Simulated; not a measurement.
# BaMg2P2 under changes of volume

One of the cells (25.276 Å³/atom); the others are scaled copies at fixed shape and fractional positions:

```
Ba P Mg
1.0
     4.37428    0.00000    0.00000
    -2.18714    3.78824    0.00000
     0.00000    0.00000    7.62669
Ba P Mg
1 2 2
Direct
  0.00000 0.00000 0.00000
  0.33333 0.66667 0.27875
  0.66667 0.33333 0.72125
  0.33333 0.66667 0.62186
  0.66667 0.33333 0.37814
```

The cell comes from a database or a generator and needn't be the stable form of this composition.

* Program: an electronic-structure code
* Functional: PBE
* Potentials or basis: built-in PAW
* Cutoff: 420 eV (not typed: the program's choice for these potentials)
* k mesh: 7 × 7 × 4
* Occupations: fermi-dirac, width 0.05 eV
* Spin: no spin polarisation

```tsv
volume (Å³/atom)	energy over the lowest point (meV/atom)	pressure (GPa)	gap on the mesh (eV)	largest force (eV/Å)
23.759	?	?	?	?
24.265	7.86	2.5	1.18	0.276
24.771	2.09	1.2	1.20	0.226
25.276	0.00	0.1	1.22	0.179
25.782	1.23	-0.9	1.24	0.135
26.287	5.46	-1.8	1.26	0.094
26.793	12.40	-2.6	1.27	0.055
```

Q: What does the run at 23.759 Å³/atom give?

A: Energy over the lowest point 17.71 meV/atom; pressure 3.8 GPa; gap on the mesh 1.16 eV; largest force 0.329 eV/Å.

Worked out: A Birch-Murnaghan fit of order 3 (a polynomial in V^(-2/3)) to the other rows has its minimum at 25.33 Å³/atom with B0 = V·E''(V) = 52 GPa and B' = 4.1 at fixed shape and positions, which overstates the stiffness. It gives 17.72 meV/atom at 23.759 Å³/atom, against the run's 17.71, and -dE/dV = 3.8 GPa, against 3.8. A straight line through the other rows of the gap, of slope 0.938 eV per unit of ln V, extrapolates to 1.16 eV, against the run's 1.16.

Energies are extrapolated to zero smearing.

Caveats: odd divisions of the mesh miss points on the zone boundary, where band edges often lie, so the gap on the mesh can be too wide; spin-orbit coupling is left out, which moves the levels of the heavy elements.

A mesh can miss the band edges.

Cost: 7 timed runs behind this (PBE single point; inputs of 5 atoms) took 2.8 to 4.5 s of wall time each (median 3.7 s), on 2 threads of Arm Neoverse V1. Launch command: `dft run input.yaml --threads 2 --pin off --max-ram 5120MiB --backend cpu --events-out ev --progress --plain --runs-dir out`. The hosts were shared, so the times are rough. The program was a development build.
